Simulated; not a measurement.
# InTe: band structure with PBE

The system is InTe.

```
Te In
1.0
     3.88236    0.00000    0.00000
     0.00000    3.88236    0.00000
     0.00000    0.00000    3.88236
Te In
1 1
Direct
  0.50000 0.50000 0.50000
  0.00000 0.00000 0.00000
```

The cell comes from a database or a generator and needn't be the stable form of this composition.

```json
{
 "Program": "unnamed code",
 "Task": "band structure",
 "Functional": "PBE",
 "Potentials or basis": "built-in PAW",
 "Cutoff": "420 eV (not typed: the program's choice for these potentials)",
 "k mesh": "5 × 5 × 5",
 "Occupations": "fermi-dirac, width 0.05 eV",
 "Spin": "spin-orbit coupling, no magnetisation",
 "Path": "[[\"G\", \"X\", \"M\", \"G\", \"R\", \"X\"], [\"M\", \"R\"]]",
 "Points for each segment of the path": "14"
}
```

```yaml
Pressure: 1.2 GPa
Band_gap_on_the_k_mesh: none (metal or under the smearing width)
```

Levels at the corners of the path, in eV from the Fermi level:
```csv
point,band 27,band 28,band 29,band 30,band 31,band 32,band 33,band 34
Γ,-1.10,-1.10,-1.10,-1.10,4.15,4.15,4.15,4.15
X,0.18,0.18,1.42,1.42,1.46,1.46,3.64,3.64
M,-4.02,-4.02,0.29,0.29,4.91,4.91,4.96,4.96
Γ,-1.10,-1.10,-1.10,-1.10,4.15,4.15,4.15,4.15
R,-2.49,-2.49,-2.39,-2.39,-0.32,-0.32,-0.01,-0.01
X,0.18,0.18,1.42,1.42,1.46,1.46,3.64,3.64
M,-4.02,-4.02,0.29,0.29,4.91,4.91,4.96,4.96
R,-2.49,-2.49,-2.39,-2.39,-0.32,-0.32,-0.01,-0.01
```

Wall time 20 s on 2 threads of Intel(R) Xeon(R) Processor @ 2.50GHz (Skylake/Cascade Lake), on a shared host, peak memory 0.53 GiB.
